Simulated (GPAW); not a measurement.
Runs of GPAW 26.7.0 on KBr. Symmetry: Fm-3m, No. 225, cubic system. Conventional cell: a = 6.600 Å, b = 6.600 Å, c = 6.600 Å, α = 90.00°, β = 90.00°, γ = 90.00°. Around Br (site symmetry m-3m) lie 6 K at 3.30 Å. K (site symmetry m-3m) is surrounded by 6 Br at 3.30 Å. 

```tsv
task	level	potentials or basis	cell	k mesh	cutoff (eV)	smearing	maxiter	optimizer	fmax	max steps	convergence	gap on the mesh (eV)	pressure (GPa)	relaxed volume (Å³/atom)
relaxation of cell and atoms	PBEsol	PAW data sets generated in the run's folder for this functional, pw	relaxed	7 × 7 × 7	600	fermi-dirac 0.05 eV	150	BFGS	0.02 eV/Å	60	density=1e-05 forces=0.0001	4.35	0.0	35.06
relaxation of cell and atoms	PBEsol	PAW data sets generated in the run's folder for this functional, pw	relaxed to 20 GPa	7 × 7 × 7	600	fermi-dirac 0.05 eV	150	BFGS	0.02 eV/Å	60	density=1e-05 forces=0.0001	(c)	19.9	-
single point	LDA	the program's PAW data sets (release 1.2.1) made for this functional, pw	as given	6 × 6 × 6	450	fermi-dirac 0.05 eV	120	-	-	-	default	4.04	-1.9	-
relaxation of cell and atoms	PBEsol	PAW data sets generated in the run's folder for this functional, pw	relaxed to 10 GPa	7 × 7 × 7	600	fermi-dirac 0.05 eV	150	BFGS	0.02 eV/Å	60	density=1e-05 forces=0.0001	(a)	10.0	-
single point	PBE	GPAW PAW data sets (gpaw-data 1.2.1), pw	as given	6 × 6 × 6	450	fermi-dirac 0.05 eV	120	-	-	-	default	(d)	0.4	-
relaxation of cell and atoms	PBEsol	PAW data sets generated in the run's folder for this functional, pw	relaxed to 5 GPa	7 × 7 × 7	600	fermi-dirac 0.05 eV	150	BFGS	0.02 eV/Å	60	density=1e-05 forces=0.0001	4.92	5.0	-
relaxation of cell and atoms	PBEsol+D4	PAW data sets generated in the run's folder for this functional, pw	relaxed	7 × 7 × 7	600	fermi-dirac 0.05 eV	150	BFGS	0.02 eV/Å	60	density=1e-05 forces=0.0001	4.41	0.1	34.17
relaxation of cell and atoms	PBEsol	PAW data sets generated in the run's folder for this functional, pw	relaxed to 2 GPa	7 × 7 × 7	600	fermi-dirac 0.05 eV	150	BFGS	0.02 eV/Å	60	density=1e-05 forces=0.0001	(b)	1.9	-
```

Alike in all rows: no spin polarisation.

Estimate the missing entries.

(a) 5.13; (b) 4.61; (c) 4.66; (d) 4.44.

Caveats: the real-space grid changes only in steps as the cell moves (some runs); the volume moved by over 15 % at a fixed basis, so the end points are rough (some runs); an odd mesh through Γ misses points on the zone boundary, where band edges often lie (some runs); the cutoff is short for stress and forces, so pressures can be off by a GPa or more (some runs).

A k mesh can miss the band edges, and the runs leave out spin-orbit coupling on Br.

Wall-clock times with 2 atoms in the input: LDA single point, 7.8 s; PBE single point, 8.1 s; PBEsol cell relaxation (5 runs), 46 to 56 s each; PBEsol+D4 cell relaxation, 83 s. They ran on one thread of Arm Neoverse V1 or Arm Neoverse V2. The times give a sense of scale, and aren't a controlled comparison. The hosts were shared with other jobs, which can slow a run.
